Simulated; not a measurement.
Runs of the program on Si. The structure is tetragonal, space group I4/mmm (No. 139). The conventional cell has a = 3.254 Å, b = 3.254 Å, c = 2.641 Å, α = 90.00°, β = 90.00°, γ = 90.00°. Si (site symmetry 4/mmm) has 10 Si at 2.64 to 2.65 Å as nearest neighbours. This isn't the form of Si at room conditions, which is diamond.

```tsv
task	level	cell	smearing	points for each segment of the path	gap on the mesh (eV)	pressure (GPa)	relaxed volume (Å³/atom)
single point	PBE	as given	gaussian 0.023 eV	-	none	3.4	-
single point	PBE	as given	gaussian 0.018 eV	-	none	3.4	-
single point	PBE	as given	gaussian 0.025 eV	-	none	3.4	-
band structure	BLYP	as given	fermi-dirac 0.05 eV	14	none	12.4	-
relaxation of cell and atoms	BLYP	relaxed	fermi-dirac 0.05 eV	-	none	0.0	16.57
relaxation of cell and atoms	RPBE+D3(BJ)	relaxed	fermi-dirac 0.05 eV	-	none	0.0	11.58
relaxation of cell and atoms	revPBE	relaxed	fermi-dirac 0.05 eV	-	none	0.0	(b)
relaxation of cell and atoms	PBE+D3(BJ)	relaxed	fermi-dirac 0.05 eV	-	none	0.0	13.77
single point	PBE	as given	gaussian 0.027 eV	-	none	3.4	-
relaxation of cell and atoms	PBE+D4	relaxed	fermi-dirac 0.05 eV	-	none	0.0	13.82
relaxation of cell and atoms	PBEsol+D4	relaxed	fermi-dirac 0.05 eV	-	none	0.0	(a)
single point	PBE	as given	gaussian 0.022 eV	-	none	3.4	-
```

Alike in all rows: potentials or basis built-in PAW; no spin polarisation; k mesh 13 × 13 × 13; cutoff (eV) 420.

**Question.** Estimate the missing entries.

**Answer.** (a) 13.76; (b) 14.65.

Caveats: the plane-wave basis is chosen anew once the cell has moved, so the energies of steps on either side of that aren't comparable (some runs); the PAW data sets come from PBE, with cores solved anew for the run's functional, which leaves a small shift of forces and pressure (some runs); pairwise dispersion overbinds metals, which lowers pressure and volume (some runs); the volume moved by over 15 % (some runs).

A gap of «none» marks a metal or a gap under the smearing width.

Time and hardware: 12 timed runs behind this took 0.79 to 7.2 s of wall time each (median 3 s), on 2 threads of Arm Neoverse V2. Among them: PBE single point (5 runs), 0.79 to 1 s each; BLYP band structure, 1.3 s; RPBE+D3(BJ) cell relaxation, 6.3 s; PBE+D3(BJ) cell relaxation, 6.4 s; PBE+D4 cell relaxation, 7.1 s; PBEsol+D4 cell relaxation, 7.2 s. Launch command: `dft run input.yaml --threads 2 --pin off --max-ram 5632MiB --backend cpu --events-out ev --progress --plain --runs-dir out`. Each time covers all that its run computed. The hosts were shared, so the times are rough. The program was a development build.
